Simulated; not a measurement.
# SiNi3: further runs on a relaxed guess, part 2 of 2

This session takes a relaxed cell of SiNi3 and sets out to get its elastic tensor and measure the bulk modulus from energies at several volumes.

DFT PBE, scalar-relativistic, plane waves, PAW. Earlier steps stand in the parts before.

## (3) Volume × 0.97

Contents of input.yaml:

```yaml
crystal:
  lattice:
    - [3.4708896379, 0.0, 0.0]
    - [0.0, 3.4708896379, 0.0]
    - [0.0, 0.0, 3.4708896379]
  atoms:
    - { symbol: Si, position: [0.0, 0.0, 0.0] }
    - { symbol: Ni, position: [0.0, 0.5, 0.5] }
    - { symbol: Ni, position: [0.5, 0.0, 0.5] }
    - { symbol: Ni, position: [0.5, 0.5, 0.0] }
basis:
  ecutwfc: 420
kpoints:
  mp_grid: { grid: [14, 14, 14] }
hamiltonian:
  xc: pbe
scf:
  occupations: { method: gaussian, width: 0.1 }
output:
  forces: true
  stress: true
  eigenvalues: true
```

The run is started by

```bash
$ dft run input.yaml --threads 1 --pin off --max-ram 2560MiB --backend cpu --events-out ev --progress --plain --runs-dir out
```

The log of the run (excerpt; [...] marks lines left out):

```text
Warning: RAYON_NUM_THREADS=1 ignored (pool sized by the plan → 1); use --threads N
[...]
Pseudopotentials: kind: paw
Pseudopotential: Si, paw, valence charge 4, recommended cutoff 420 eV (normal), Si.paw
Pseudopotential: Ni, paw, valence charge 18, recommended cutoff 420 eV (normal), Ni.paw
Functional definition: PBE
[...]
Crystal: 4 atoms, lattice volume = 41.814 Å³
Basis set: ecut = 420 eV, 799 PW (Γ), exchange–correlation on 48×48×48 points (8 copies of the dense FFT grid, shifted against one another)
Bands: 35, of which v1, the nominal top of the filled ones, is band 29 counted from 1 (28 counted from 0)
Symmetry: 48 space group operations
Space group: Pm-3m (ITA 221), of the structure as read, at distance tolerance 3.5e-5 Å
k-points: 120 of 2744
[...]
SCF iter   1: F=—  HF=-18156.778896 eV  |F-HF|=—  |Δ(HF+E_count)|=         —  Δρ=3.33e-3  dr2=4.09e-3  ethr=1.77e-3  ⟨swp⟩=5.3  Hψ=15108  notcnv=0
[...]
SCF iter   6: F=-18156.778467 eV  HF=-18156.778467 eV  |F-HF|=3.73e-8  |Δ(HF+E_count)|=   7.50e-7  Δρ=1.52e-5  dr2=7.87e-8  ethr=1.72e-10  ⟨swp⟩=6.8  Hψ=21595  notcnv=0
[...]
SCF converged after 6 iterations
Free energy (F): -18156.778467 eV
[...]
E sigma→0 (E₀):  -18156.773506 eV
Entropy (-TS):   -0.009921 eV (-2.480 meV/atom)
Fermi energy:    18.183166 eV
[...]
--- Forces (eV/Å), atoms counted from 1 ---
  atom   1  Si    -0.00000000    -0.00000000    -0.00000000
  atom   2  Ni     0.00000000     0.00000000    -0.00000000
  atom   3  Ni    -0.00000000    -0.00000000     0.00000000
  atom   4  Ni     0.00000000    -0.00000000     0.00000000
[...]
--- Stress (GPa, compression-positive) ---
        6.993728      -0.000000       0.000000
       -0.000000       6.993728       0.000000
        0.000000       0.000000       6.993728
  P = ⅓ Tr σ = 6.9937 GPa (69.937 kbar)
--- Band table (eV; the first three rows and the last of 120) ---
[...]
```

Wall time 17 s (1 thread of Intel Xeon at 2.50GHz (Skylake/Cascade Lake), shared host); peak memory 0.43 GiB.

## (4) The cell scaled to 1.03 of its volume

Edit input.yaml of step 3 so:

```diff
@@ -2,5 +2,5 @@
   lattice:
-    - [3.4708896379, 0.0, 0.0]
-    - [0.0, 3.4708896379, 0.0]
-    - [0.0, 0.0, 3.4708896379]
+    - [3.5410275173, 0.0, 0.0]
+    - [0.0, 3.5410275173, 0.0]
+    - [0.0, 0.0, 3.5410275173]
   atoms:
```

The run is started by

```bash
$ dft run input.yaml --threads 1 --pin off --max-ram 2560MiB --backend cpu --events-out ev --progress --plain --runs-dir out
```

The log of the run (excerpt; [...] marks lines left out):

```text
[...]
SCF converged after 7 iterations
Free energy (F): -18156.781417 eV
[...]
E sigma→0 (E₀):  -18156.776179 eV
Entropy (-TS):   -0.010476 eV (-2.619 meV/atom)
Fermi energy:    16.877177 eV
[...]
--- Forces (eV/Å), atoms counted from 1 ---
  atom   1  Si    -0.00000000    -0.00000000    -0.00000000
  atom   2  Ni     0.00000000     0.00000000     0.00000000
  atom   3  Ni     0.00000000    -0.00000000    -0.00000000
  atom   4  Ni     0.00000000     0.00000000    -0.00000000
[...]
--- Stress (GPa, compression-positive) ---
       -5.886208       0.000000       0.000000
        0.000000      -5.886208       0.000000
        0.000000       0.000000      -5.886208
  P = ⅓ Tr σ = -5.8862 GPa (-58.862 kbar)
--- Band table (eV; the first three rows and the last of 120) ---
[...]
```

Wall time 19 s (1 thread of Intel Xeon at 2.50GHz (Skylake/Cascade Lake), shared host); peak memory 0.43 GiB.

## (5) A run with other settings

Edit input.yaml of step 4 so:

```diff
@@ -13,3 +13,3 @@
 kpoints:
-  mp_grid: { grid: [14, 14, 14] }
+  mp_grids: { grid: [14, 14, 14] }
 hamiltonian:
@@ -18,5 +18,6 @@
   occupations: { method: gaussian, width: 0.1 }
+  max_iter: 100
 output:
   forces: true
+  eigenvalues: true
   stress: true
-  eigenvalues: true
```

The run is started by

```bash
$ dft run input.yaml --threads 1 --pin off --max-ram 2560MiB --backend cpu --events-out ev --progress --plain --runs-dir out
```

The log of the run:

```text
Error: YAML parse error: error: line 14 column 3: unknown field `mp_grids`, expected one of mp_grid, list, band_path, initial_grid, further_shifts
  --> <input>:14:3
   |
12 |   ecutwfc: 420
13 | kpoints:
14 |   mp_grids: { grid: [14, 14, 14] }
   |   ^ unknown field `mp_grids`, expected one of mp_grid, list, band_path, initial_grid, further_shifts
15 | hamiltonian:
16 |   xc: pbe
   |
```

Run time: 0.07 s. Hardware: 1 thread of Intel Xeon at 2.50GHz (Skylake/Cascade Lake), shared host; peak memory 0.026 GiB.

## (6) What went wrong

The run ended at the input check. It says: «line 14 column 3: unknown field `mp_grids`, expected one of mp_grid, list, band_path, initial_grid, further_shifts»

Look at the input: kpoints.mp_grids.grid is [14, 14, 14]; kpoints.mp_grid.grid is missing. The parser met a name that isn't among its keywords: a slip in spelling.

What to do: write the keyword in its listed form.

## (7) Volume × 0.94

Edit input.yaml of step 4 so:

```diff
@@ -2,5 +2,5 @@
   lattice:
-    - [3.5410275173, 0.0, 0.0]
-    - [0.0, 3.5410275173, 0.0]
-    - [0.0, 0.0, 3.5410275173]
+    - [3.4347319081, 0.0, 0.0]
+    - [0.0, 3.4347319081, 0.0]
+    - [0.0, 0.0, 3.4347319081]
   atoms:
```

The run is started by

```bash
$ dft run input.yaml --threads 1 --pin off --max-ram 2560MiB --backend cpu --events-out ev --progress --plain --runs-dir out
```

The log of the run (excerpt; [...] marks lines left out):

```text
[...]
SCF converged after 7 iterations
Free energy (F): -18156.689460 eV
[...]
E sigma→0 (E₀):  -18156.684638 eV
Entropy (-TS):   -0.009645 eV (-2.411 meV/atom)
Fermi energy:    18.897900 eV
[...]
--- Forces (eV/Å), atoms counted from 1 ---
  atom   1  Si     0.00000000    -0.00000000    -0.00000000
  atom   2  Ni     0.00000000     0.00000000     0.00000000
  atom   3  Ni     0.00000000    -0.00000000     0.00000000
  atom   4  Ni     0.00000000     0.00000000    -0.00000000
[...]
--- Stress (GPa, compression-positive) ---
       15.301242      -0.000000       0.000000
        0.000000      15.301242       0.000000
       -0.000000       0.000000      15.301242
  P = ⅓ Tr σ = 15.3012 GPa (153.012 kbar)
--- Band table (eV; the first three rows and the last of 120) ---
[...]
```

Wall time 18 s (1 thread of Intel Xeon at 2.50GHz (Skylake/Cascade Lake), shared host); peak memory 0.42 GiB.

## (8) Volume × 1.06

Edit input.yaml of step 7 so:

```diff
@@ -2,5 +2,5 @@
   lattice:
-    - [3.4347319081, 0.0, 0.0]
-    - [0.0, 3.4347319081, 0.0]
-    - [0.0, 0.0, 3.4347319081]
+    - [3.5750779476, 0.0, 0.0]
+    - [0.0, 3.5750779476, 0.0]
+    - [0.0, 0.0, 3.5750779476]
   atoms:
```

The run is started by

```bash
$ dft run input.yaml --threads 1 --pin off --max-ram 2560MiB --backend cpu --events-out ev --progress --plain --runs-dir out
```

The log of the run (excerpt; [...] marks lines left out):

```text
[...]
SCF converged after 7 iterations
Free energy (F): -18156.713370 eV
[...]
E sigma→0 (E₀):  -18156.707994 eV
Entropy (-TS):   -0.010751 eV (-2.688 meV/atom)
Fermi energy:    16.278770 eV
[...]
--- Forces (eV/Å), atoms counted from 1 ---
  atom   1  Si    -0.00000000     0.00000000     0.00000000
  atom   2  Ni     0.00000000    -0.00000000    -0.00000000
  atom   3  Ni    -0.00000000    -0.00000000     0.00000000
  atom   4  Ni     0.00000000    -0.00000000     0.00000000
[...]
--- Stress (GPa, compression-positive) ---
      -10.832107      -0.000000       0.000000
        0.000000     -10.832107       0.000000
        0.000000       0.000000     -10.832107
  P = ⅓ Tr σ = -10.8321 GPa (-108.321 kbar)
--- Band table (eV; the first three rows and the last of 120) ---
[...]
```

It took 19 s on 1 thread of Intel Xeon at 2.50GHz (Skylake/Cascade Lake), shared host; peak memory 0.44 GiB.

## (9) The same system, input altered

Edit input.yaml of step 8 so:

```diff
@@ -18,5 +18,7 @@
   occupations: { method: gaussian, width: 0.1 }
+  max_iter: 75
 output:
   forces: true
+  eigenvalues: true
   stress: true
-  eigenvalues: true
+total_charge: 6
```

The run is started by

```bash
$ dft run input.yaml --threads 1 --pin off --max-ram 2560MiB --backend cpu --events-out ev --progress --plain --runs-dir out
```

The log of the run (excerpt; [...] marks lines left out):

```text
Warning: RAYON_NUM_THREADS=1 ignored (pool sized by the plan → 1); use --threads N
[...]
[... 4 set-up lines as earlier in the session ...]
[...]
Crystal: 4 atoms, lattice volume = 45.694 Å³
Basis set: ecut = 420 eV, 895 PW (Γ), exchange–correlation on 48×48×48 points (8 copies of the dense FFT grid, shifted against one another)
Bands: 32, of which v1, the nominal top of the filled ones, is band 26 counted from 1 (25 counted from 0)
[... 1 set-up line as earlier in the session ...]
Space group: Pm-3m (ITA 221), of the structure as read, at distance tolerance 3.6e-5 Å
k-points: 120 of 2744
[...]
SCF iter   1: F=—  HF=-18375.871780 eV  |F-HF|=—  |Δ(HF+E_count)|=         —  Δρ=1.18e0  dr2=3.89e2  ethr=1.77e-3  ⟨swp⟩=5.2  Hψ=15536  notcnv=0  defer=113
[...]
SCF iter  13: F=-18245.929813 eV  HF=-18245.929813 eV  |F-HF|=1.42e-8  |Δ(HF+E_count)|=   4.72e-8  Δρ=9.78e-6  dr2=3.90e-8  ethr=1.92e-10  ⟨swp⟩=4.4  Hψ=17716  notcnv=0
[...]
SCF converged after 13 iterations
Free energy (F): -18245.929813 eV
[...]
E sigma→0 (E₀):  -18245.900581 eV
Entropy (-TS):   -0.058464 eV (-14.616 meV/atom)
Fermi energy:    13.632064 eV
[...]
--- Forces (eV/Å), atoms counted from 1 ---
  atom   1  Si    -0.00000000     0.00000000     0.00000000
  atom   2  Ni     0.00000000    -0.00000000     0.00000000
  atom   3  Ni     0.00000000    -0.00000000    -0.00000000
  atom   4  Ni     0.00000000     0.00000000     0.00000000
[...]
--- Stress (GPa, compression-positive) ---
      110.067700       0.000000       0.000000
        0.000000     110.067700       0.000000
       -0.000000       0.000000     110.067700
  P = ⅓ Tr σ = 110.0677 GPa (1100.677 kbar)
--- Band table (eV; the first three rows and the last of 120) ---
[...]
```

Wall time 30 s (1 thread of Intel Xeon at 2.50GHz (Skylake/Cascade Lake), shared host); peak memory 0.43 GiB.

## (10) A look at that input

The program finished normally. It gives a pressure of 110 GPa, far from the sound run.

Look at the input: total_charge is 6. The net charge is not the one intended, so the run treats another number of electrons.

The way back: delete total_charge (the default then holds).

```tsv
run	ending	energy change	pressure (GPa)	gap (eV)	force (eV/Å)	cycles	time
step 8	converged	-	-10.8	0.00	0.00	7	19 s
altered	converged	not comparable	110.1	0.00	0.00	13	30 s
```

A change of charge puts the total energy on another scale; the pressure goes from -10.8 to 110.1 GPa. A charged periodic cell is neutralised by a uniform background, so its energy and pressure also depend on the cell's size. Cost: 13 SCF cycles against 7, 30 s against 19 s.

## (11) The cell scaled to 0.91 of its volume

Edit input.yaml of step 8 so:

```diff
@@ -2,5 +2,5 @@
   lattice:
-    - [3.5750779476, 0.0, 0.0]
-    - [0.0, 3.5750779476, 0.0]
-    - [0.0, 0.0, 3.5750779476]
+    - [3.3977964444, 0.0, 0.0]
+    - [0.0, 3.3977964444, 0.0]
+    - [0.0, 0.0, 3.3977964444]
   atoms:
```

The run is started by

```bash
$ dft run input.yaml --threads 1 --pin off --max-ram 2560MiB --backend cpu --events-out ev --progress --plain --runs-dir out
```

The log of the run (excerpt; [...] marks lines left out):

```text
Warning: RAYON_NUM_THREADS=1 ignored (pool sized by the plan → 1); use --threads N
[...]
[... 4 set-up lines as earlier in the session ...]
[...]
Crystal: 4 atoms, lattice volume = 39.228 Å³
Basis set: ecut = 420 eV, 751 PW (Γ), exchange–correlation on 48×48×48 points (8 copies of the dense FFT grid, shifted against one another)
Bands: 35, of which v1, the nominal top of the filled ones, is band 29 counted from 1 (28 counted from 0)
[... 1 set-up line as earlier in the session ...]
Space group: Pm-3m (ITA 221), of the structure as read, at distance tolerance 3.4e-5 Å
k-points: 120 of 2744
[...]
SCF iter   1: F=—  HF=-18156.527794 eV  |F-HF|=—  |Δ(HF+E_count)|=         —  Δρ=3.63e-3  dr2=2.75e-3  ethr=1.77e-3  ⟨swp⟩=5.4  Hψ=15174  notcnv=0
[...]
SCF iter   7: F=-18156.527259 eV  HF=-18156.527259 eV  |F-HF|=8.95e-8  |Δ(HF+E_count)|=   1.17e-8  Δρ=1.84e-5  dr2=9.66e-8  ethr=1.72e-10  ⟨swp⟩=7.6  Hψ=19378  notcnv=0
[...]
SCF converged after 7 iterations
Free energy (F): -18156.527259 eV
[...]
E sigma→0 (E₀):  -18156.522575 eV
Entropy (-TS):   -0.009368 eV (-2.342 meV/atom)
Fermi energy:    19.658689 eV
[...]
--- Forces (eV/Å), atoms counted from 1 ---
  atom   1  Si    -0.00000000     0.00000000     0.00000000
  atom   2  Ni     0.00000000     0.00000000     0.00000000
  atom   3  Ni     0.00000000    -0.00000000    -0.00000000
  atom   4  Ni     0.00000000     0.00000000    -0.00000000
[...]
--- Stress (GPa, compression-positive) ---
       25.176358       0.000000       0.000000
        0.000000      25.176358       0.000000
        0.000000       0.000000      25.176358
  P = ⅓ Tr σ = 25.1764 GPa (251.764 kbar)
--- Band table (eV; the first three rows and the last of 120) ---
[...]
```

It took 16 s on 1 thread of Intel Xeon at 2.50GHz (Skylake/Cascade Lake), shared host; peak memory 0.42 GiB.

## (12) The cell scaled to 1.10 of its volume

Edit input.yaml of step 11 so:

```diff
@@ -2,5 +2,5 @@
   lattice:
-    - [3.3977964444, 0.0, 0.0]
-    - [0.0, 3.3977964444, 0.0]
-    - [0.0, 0.0, 3.3977964444]
+    - [3.6194933953, 0.0, 0.0]
+    - [0.0, 3.6194933953, 0.0]
+    - [0.0, 0.0, 3.6194933953]
   atoms:
```

The run is started by

```bash
$ dft run input.yaml --threads 1 --pin off --max-ram 2560MiB --backend cpu --events-out ev --progress --plain --runs-dir out
```

The log of the run (excerpt; [...] marks lines left out):

```text
Warning: RAYON_NUM_THREADS=1 ignored (pool sized by the plan → 1); use --threads N
[...]
[... 4 set-up lines as earlier in the session ...]
[...]
Crystal: 4 atoms, lattice volume = 47.418 Å³
Basis set: ecut = 420 eV, 925 PW (Γ), exchange–correlation on 50×50×50 points (8 copies of the dense FFT grid, shifted against one another)
Bands: 35, of which v1, the nominal top of the filled ones, is band 29 counted from 1 (28 counted from 0)
[... 2 set-up lines as earlier in the session ...]
k-points: 120 of 2744
[...]
SCF iter   1: F=—  HF=-18156.567097 eV  |F-HF|=—  |Δ(HF+E_count)|=         —  Δρ=3.40e-3  dr2=5.88e-3  ethr=1.77e-3  ⟨swp⟩=5.3  Hψ=14972  notcnv=0
[...]
SCF iter   7: F=-18156.566722 eV  HF=-18156.566722 eV  |F-HF|=4.46e-8  |Δ(HF+E_count)|=   3.56e-8  Δρ=1.10e-5  dr2=4.50e-8  ethr=1.72e-10  ⟨swp⟩=4.8  Hψ=16711  notcnv=0
[...]
SCF converged after 7 iterations
Free energy (F): -18156.566722 eV
[...]
E sigma→0 (E₀):  -18156.561165 eV
Entropy (-TS):   -0.011114 eV (-2.779 meV/atom)
Fermi energy:    15.531063 eV
[...]
--- Forces (eV/Å), atoms counted from 1 ---
  atom   1  Si    -0.00000000     0.00000000     0.00000000
  atom   2  Ni     0.00000000     0.00000000    -0.00000000
  atom   3  Ni    -0.00000000    -0.00000000    -0.00000000
  atom   4  Ni     0.00000000    -0.00000000    -0.00000000
[...]
--- Stress (GPa, compression-positive) ---
      -16.207541       0.000000       0.000000
        0.000000     -16.207541       0.000000
       -0.000000       0.000000     -16.207541
  P = ⅓ Tr σ = -16.2075 GPa (-162.075 kbar)
--- Band table (eV; the first three rows and the last of 120) ---
[...]
```

It took 23 s on 1 thread of Intel Xeon at 2.50GHz (Skylake/Cascade Lake), shared host; peak memory 0.44 GiB.

## (13) A further run, with the input changed

Edit input.yaml of step 12 so:

```diff
@@ -11,3 +11,3 @@
 basis:
-  ecutwfc: 420
+  ecutwfc: "120 eV"
 kpoints:
@@ -18,5 +18,6 @@
   occupations: { method: gaussian, width: 0.1 }
+  max_iter: 100
 output:
   forces: true
+  eigenvalues: true
   stress: true
-  eigenvalues: true
```

The run is started by

```bash
$ dft run input.yaml --threads 1 --pin off --max-ram 2560MiB --backend cpu --events-out ev --progress --plain --runs-dir out
```

The log of the run (excerpt; [...] marks lines left out):

```text
Warning: basis.ecutwfc = 120 eV is below the records' recommended 420 eV, and the density's cutoff is lower with it unless basis.ecutrho_ratio is high enough to keep the records' density cutoff: compare with a run at a higher cutoff
Warning: RAYON_NUM_THREADS=1 ignored (pool sized by the plan → 1); use --threads N
[...]
[... 4 set-up lines as earlier in the session ...]
[...]
Crystal: 4 atoms, lattice volume = 47.418 Å³
Basis set: ecut = 120 eV, 147 PW (Γ), exchange–correlation on 30×30×30 points (8 copies of the dense FFT grid, shifted against one another)
Bands: 35, of which v1, the nominal top of the filled ones, is band 29 counted from 1 (28 counted from 0)
[... 2 set-up lines as earlier in the session ...]
k-points: 120 of 2744
[...]
SCF iter   1: F=—  HF=-17739.604028 eV  |F-HF|=—  |Δ(HF+E_count)|=         —  Δρ=1.90e0  dr2=1.03e3  ethr=1.77e-3  ⟨swp⟩=4.5  Hψ=15208  notcnv=0
[...]
SCF iter  10: F=-17321.442455 eV  HF=-17321.442455 eV  |F-HF|=6.91e-11  |Δ(HF+E_count)|=   1.08e-8  Δρ=1.65e-6  dr2=9.61e-10  ethr=1.72e-10  ⟨swp⟩=6.3  Hψ=15008  notcnv=0
[...]
SCF converged after 10 iterations
Free energy (F): -17321.442455 eV
[...]
E sigma→0 (E₀):  -17321.437022 eV
Entropy (-TS):   -0.010867 eV (-2.717 meV/atom)
Fermi energy:    17.812803 eV
[...]
--- Forces (eV/Å), atoms counted from 1 ---
  atom   1  Si    -0.00000000     0.00000000     0.00000000
  atom   2  Ni     0.00000000     0.00000000     0.00000000
  atom   3  Ni     0.00000000    -0.00000000     0.00000000
  atom   4  Ni     0.00000000    -0.00000000     0.00000000
[...]
--- Stress (GPa, compression-positive) ---
      -49.215073      -0.000000       0.000000
        0.000000     -49.215073       0.000000
        0.000000       0.000000     -49.215073
  P = ⅓ Tr σ = -49.2151 GPa (-492.151 kbar)
--- Band table (eV; the first three rows and the last of 120) ---
[...]
```

Wall time 12 s (1 thread of Intel Xeon at 2.50GHz (Skylake/Cascade Lake), shared host); peak memory 0.34 GiB.

## (14) Can this result be trusted?

This run ends as converged, with warnings (cutoff below recommended). It gives a pressure of -49 GPa, far from the sound run.

Look at the input: basis.ecutwfc is 120 eV. The basis cutoff is far too low: the plane waves can't represent the orbitals near the cores. The potentials' recommended cutoff is 420 eV.

The way back: set basis.ecutwfc to 420.

```tsv
run	ending	energy change	pressure (GPa)	gap (eV)	force (eV/Å)	cycles	time
step 12	converged	0	-16.2	0.00	0.00	7	23 s
altered	converged	+208.78 eV/atom	-49.2	0.00	0.00	10	12 s
```

Changing the cutoff moves the energy by +208.78 eV/atom, and the pressure goes from -16.2 to -49.2 GPa. The lower cutoff gives the higher energy: the smaller basis describes the state less well. The log warns that the cutoff is under what these potentials recommend, so the shift is basis error. Cost: 10 SCF cycles against 7, 12 s against 23 s.

## (15) The cell scaled to 0.88 of its volume

Edit input.yaml of step 12 so:

```diff
@@ -2,5 +2,5 @@
   lattice:
-    - [3.6194933953, 0.0, 0.0]
-    - [0.0, 3.6194933953, 0.0]
-    - [0.0, 0.0, 3.6194933953]
+    - [3.3600400254, 0.0, 0.0]
+    - [0.0, 3.3600400254, 0.0]
+    - [0.0, 0.0, 3.3600400254]
   atoms:
```

The run is started by

```bash
$ dft run input.yaml --threads 1 --pin off --max-ram 2560MiB --backend cpu --events-out ev --progress --plain --runs-dir out
```

The log of the run (excerpt; [...] marks lines left out):

```text
Warning: RAYON_NUM_THREADS=1 ignored (pool sized by the plan → 1); use --threads N
[...]
[... 4 set-up lines as earlier in the session ...]
[...]
Crystal: 4 atoms, lattice volume = 37.934 Å³
Basis set: ecut = 420 eV, 739 PW (Γ), exchange–correlation on 48×48×48 points (8 copies of the dense FFT grid, shifted against one another)
Bands: 35, of which v1, the nominal top of the filled ones, is band 29 counted from 1 (28 counted from 0)
[... 2 set-up lines as earlier in the session ...]
k-points: 120 of 2744
[...]
SCF iter   1: F=—  HF=-18156.278536 eV  |F-HF|=—  |Δ(HF+E_count)|=         —  Δρ=4.01e-3  dr2=2.45e-3  ethr=1.77e-3  ⟨swp⟩=5.4  Hψ=15160  notcnv=0
[...]
SCF iter   7: F=-18156.278003 eV  HF=-18156.278003 eV  |F-HF|=4.13e-8  |Δ(HF+E_count)|=   6.24e-8  Δρ=1.36e-5  dr2=4.79e-8  ethr=1.72e-10  ⟨swp⟩=7.5  Hψ=19635  notcnv=0
[...]
SCF converged after 7 iterations
Free energy (F): -18156.278003 eV
[...]
E sigma→0 (E₀):  -18156.273456 eV
Entropy (-TS):   -0.009093 eV (-2.273 meV/atom)
Fermi energy:    20.470244 eV
[...]
--- Forces (eV/Å), atoms counted from 1 ---
  atom   1  Si     0.00000000     0.00000000     0.00000000
  atom   2  Ni     0.00000000     0.00000000     0.00000000
  atom   3  Ni     0.00000000    -0.00000000     0.00000000
  atom   4  Ni     0.00000000     0.00000000    -0.00000000
[...]
--- Stress (GPa, compression-positive) ---
       36.922746       0.000000      -0.000000
       -0.000000      36.922746       0.000000
        0.000000       0.000000      36.922746
  P = ⅓ Tr σ = 36.9227 GPa (369.227 kbar)
--- Band table (eV; the first three rows and the last of 120) ---
[...]
```

Run time: 15 s. Hardware: 1 thread of Intel Xeon at 2.50GHz (Skylake/Cascade Lake), shared host; peak memory 0.42 GiB.

## (16) Equation of state

```tsv
volume (Å³/atom)	energy above the lowest point (meV/atom)	pressure (GPa)	gap on the mesh (eV)
9.484	131.8	36.92	0.00
9.807	69.5	25.18	0.00
10.130	29.0	15.30	0.00
10.454	6.8	6.99	0.00
10.777	0.0	0.00	0.00
11.100	6.1	-5.89	0.00
11.423	23.2	-10.83	0.00
11.855	59.9	-16.21	0.00
```

## (17) Results

What follows sums up all 2 parts.

```
                     quantity              value
  C11, C12, C44 (relaxed-ion)  318, 158, 128 GPa
 B, G, E (Hill) (relaxed-ion)  211, 106, 272 GPa
  Poisson ratio (relaxed-ion)               0.29
            Debye temperature              551 K
equilibrium volume of the fit      10.78 Å³/atom
                 bulk modulus            213 GPa
      its pressure derivative                4.7
```

In words: It is stable against strain: the least eigenvalue of C is 128 GPa. By Pugh's rule of thumb B/G = 2.00 (over 1.75) points to a ductile solid; Young's modulus ranges from about 213 to 319 GPa with direction. The fit puts the minimum at 10.78 Å³/atom with B = 213 GPa and B' = 4.7. Spin polarisation is off in the runs that give these values; a magnetic solution could lie lower. In a metal such response values depend on mesh and smearing, which were not converged here.
